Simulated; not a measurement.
# CrN: converged, but where?

System: CrN, an experimental structure (space group Fm-3m, primitive cell doubled); the cell holds 4 atoms. Source: COD entry 9008619; it may be a high-temperature, high-pressure or metastable form.

Computed with an electronic-structure code, DFT, PBE, PAW, plane waves, scalar-relativistic.

```yaml
crystal:
  lattice:
    - [0.0, 4.14, 4.14]
    - [2.07, 0.0, 2.07]
    - [2.07, 2.07, 0.0]
  atoms:
    - { symbol: Cr, position: [0.0, 0.0, 0.0], spin: 3.0 }
    - { symbol: Cr, position: [0.5, 0.0, 0.0], spin: -3.0 }
    - { symbol: "N", position: [0.25, 0.5, 0.5] }
    - { symbol: "N", position: [0.75, 0.5, 0.5] }
magnetization:
  spin_polarized: true
hamiltonian:
  xc: pbe
  pseudopotentials: { kind: paw }
basis:
  ecutwfc: 420
kpoints:
  mp_grid: { grid: [4, 8, 8] }
scf:
  occupations: { method: fermi_dirac, width: 0.03 }
  lower_state_search: "off"
output:
  forces: true
  stress: true
```

Time: 1.1 s on 2 threads of x86-64 server CPU (shared host), peak memory 0.39 GiB.

The end of the output:

```
SCF converged after 10 iterations
Magnetization: 0.0000 μB (19.0000 up, 19.0000 down)
Absolute magnetization: 5.2537 μB (∫|ρ↑−ρ↓|, with the PAW one-centre terms)
Spin contamination: 2.4673 ħ² per cell (⟨S²⟩ above its minimum at these occupations)
Per-site moments (μB) at R_I (Å): [(2.1633, 0.8538), (-2.1633, 0.8538), (2.6348e-17, 0.8538), (-4.7539e-17, 0.8538)]
Free energy (F): -7525.216380 eV
Harris-Foulkes:  -7525.216380 eV  (|F-HF|=3.39e-10)
Internal energy: -7525.212826 eV  (E = F + TS)
E sigma→0 (E₀):  -7525.214603 eV
Entropy (-TS):   -0.003554 eV (-0.889 meV/atom)
Fermi energy:    17.226921 eV
--- Forces (eV/Å), atoms counted from 1 ---
  atom   1  Cr    -0.00000000    -0.00000000    -0.00000000
  atom   2  Cr    -0.00000000     0.00000000     0.00000000
  atom   3  N      0.00000000    -0.00000000    -0.00000000
  atom   4  N     -0.00000000     0.00000000     0.00000000
--- Stress (GPa, compression-positive) ---
        1.379030       7.152738       7.152738
        7.152738       1.379030      -7.152738
        7.152738      -7.152738       1.379030
  P = ⅓ Tr σ = 1.3790 GPa (13.790 kbar)
```

Site moments are taken inside atomic spheres and don't add up to the total.

Question: Has the SCF ended in the lowest solution? If not, by how much is it too high?

Answer: No lower state turned up: it is the lowest of 3 states reached by 13 converged runs, and the next lies 90.3 meV/atom higher (ferromagnetic, site moments Cr1 2.14, Cr2 2.14 μB, total 4.98 μB per cell, no gap on the k-mesh). That doesn't prove a ground state. This multiple of the primitive cell fits some opposed orders; other multiples fit others. Orders that need a larger cell or non-collinear spins weren't tried.
